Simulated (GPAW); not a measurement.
# Al2O3 and the effect of the functional

Space group R-3:H (No. 148). a = 4.798 Å, b = 4.798 Å, c = 13.388 Å, α = 90.00°, β = 90.00°, γ = 120.00°
```csv
atom,site,symmetry,x,y,z
Al,6c,3.,0.0000,0.0000,0.3068
Al,3b,-3.,0.3333,0.6667,0.1667
Al,3a,-3.,0.0000,0.0000,0.0000
O,18f,1,0.3454,0.9789,0.2585
```

Measurements of this composition are mostly on another form, of space group No. 167.

Kept alike: task band structure; k mesh 5 × 5 × 5; occupations fermi-dirac, width 0.05 eV; no spin polarisation. Program: GPAW, potentials by row: PAW data sets generated for this functional (BLYP, PBEsol); the program's PAW data sets (release 1.2.1) made for this functional (LDA), cutoff 800 eV. The mesh is that of the run's cell of 10 atoms. No spin-orbit coupling.

| run | band gap (eV) | pressure (GPa) |
| --- | --- | --- |
| A | 5.986 | -1.42 |
| B | 5.962 | 5.28 |
| C | 6.324 | 13.00 |

Pressure is positive in compression; the values hold the error of the finite cutoff, so their zero can differ a little from the energy's minimum. Gaps are the smaller of the mesh's and the band path's.

**Question.** The runs differ in the functional alone: BLYP; LDA; PBEsol. Which run is which?

**Answer.** Run A is LDA; run B is PBEsol; run C is BLYP. The band gap runs from 5.962 (PBEsol) to 6.324 eV (BLYP). The pressure runs from -1.42 (LDA) to 13.00 GPa (BLYP).

Wall-clock times with 10 atoms in the input: BLYP band structure, 4.2 min on one thread of Arm Neoverse V2; LDA band structure, 6.5 min on one thread of Arm Neoverse V1; PBEsol band structure, 6.8 min on one thread of Arm Neoverse V1. The times give a sense of scale, and aren't a controlled comparison. The hosts were shared with other jobs, which can slow a run.
